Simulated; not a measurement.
# LiYb2Cl5: a single-point run

Wanted: field gradients for LiYb2Cl5.

Program: an electronic-structure code. Level of theory: DFT, PBE, plane-wave PAW, default files, scalar-relativistic, frozen cores. These are calculated values, not measurements.

### Step 1. The structure to begin with

It takes space group C2/c (No. 15, monoclinic). The conventional cell has a = 15.162 Å, b = 6.486 Å, c = 7.074 Å, α = 90.00°, β = 95.45°, γ = 90.00°. Li (site symmetry -1) has 6 Cl at 2.48 to 2.61 Å as nearest neighbours. Yb (site symmetry 1) has 8 Cl at 2.72 to 3.11 Å as nearest neighbours. Cl (site symmetry 1) has 1 Li at 2.57 Å and 3 Yb at 2.72 to 3.11 Å as nearest neighbours. Around Cl (site symmetry 2) lie 4 Yb at 2.83 to 2.84 Å. Cl (site symmetry 1) is surrounded by 2 Li at 2.48 to 2.61 Å and 3 Yb at 2.80 to 3.06 Å.

Structure file:

```xyz
16
Lattice="7.5811 -3.2432 0.0000 7.5811 3.2432 0.0000 -0.6713 0.0000 7.0425" Properties=species:S:1:pos:R:3 pbc="T T T"
Li    3.7906   -1.6216    0.0000
Li    3.4549    1.6216    3.5212
Yb    5.7297   -1.7655    3.0337
Yb    5.3940    1.7655    6.5549
Yb    8.7612    1.7655    4.0088
Yb    9.0969   -1.7655    0.4875
Cl    5.8204    0.7626    4.0602
Cl    7.0776   -2.8260    5.2819
Cl    7.4133    2.8260    1.7606
Cl   11.3876    0.4746    4.8052
Cl    3.1034   -0.4746    2.2372
Cl   11.7232   -0.4746    1.2840
Cl    2.7677    0.4746    5.7585
Cl    8.6705   -0.7626    2.9823
Cl    6.1561   -0.7626    0.5390
Cl    8.3348    0.7626    6.5035
```

### Step 2. Input and run

Input file input.yaml:

```yaml
crystal:
  lattice:
    - [7.58112, -3.243197, 0.0]
    - [7.58112, 3.243197, 0.0]
    - [-0.671326, 0.0, 7.042472]
  atoms:
    - { symbol: Li, position: [0.5, 0.0, 0.0] }
    - { symbol: Li, position: [0.0, 0.5, 0.5] }
    - { symbol: Yb, position: [0.669145, 0.124786, 0.430774] }
    - { symbol: Yb, position: [0.124786, 0.669145, 0.930774] }
    - { symbol: Yb, position: [0.330855, 0.875214, 0.569226] }
    - { symbol: Yb, position: [0.875214, 0.330855, 0.069226] }
    - { symbol: Cl, position: [0.291827, 0.526977, 0.576532] }
    - { symbol: Cl, position: [0.935674, 0.064326, 0.75] }
    - { symbol: Cl, position: [0.064326, 0.935674, 0.25] }
    - { symbol: Cl, position: [0.708088, 0.854427, 0.682324] }
    - { symbol: Cl, position: [0.291912, 0.145573, 0.317676] }
    - { symbol: Cl, position: [0.854427, 0.708088, 0.182324] }
    - { symbol: Cl, position: [0.145573, 0.291912, 0.817676] }
    - { symbol: Cl, position: [0.708173, 0.473023, 0.423468] }
    - { symbol: Cl, position: [0.526977, 0.291827, 0.076532] }
    - { symbol: Cl, position: [0.473023, 0.708173, 0.923468] }
kpoints:
  mp_grid: { grid: [1, 1, 1] }
scf:
  occupations: { method: fermi_dirac, width: 0.02 }
  max_iter: 50
hamiltonian:
  xc: pbe
  pseudopotentials: { kind: paw, frozen_core: stored }
output:
  forces: true
  stress: true
  populations: true
  efg: { quadrupole_moments_barn: { Li: -0.0401, Yb: 2.8, Cl: -0.08112 } }
```

The run is started by

```console
$ dft run input.yaml --threads 1 --pin off --max-ram 3072MiB --backend cpu --events-out ev --progress --plain --runs-dir out
```

What happens when this is run?

The program finished normally, with warnings (gradients without spin orbit). That alone doesn't make the input a sound one.

Look at the input: kpoints.mp_grid.grid is [1, 1, 1]. The zone is sampled at a single point, which suits only large cells or molecules.

Run again and compare: set kpoints.mp_grid.grid to [5, 5, 4].

Cost: of two timed runs behind this (inputs of 16 atoms), the shorter took 1.7 s of wall time and the longer 32 s, on one thread of AMD EPYC 9R45 (Zen 5). The hosts were shared with other jobs. The program was a development build.
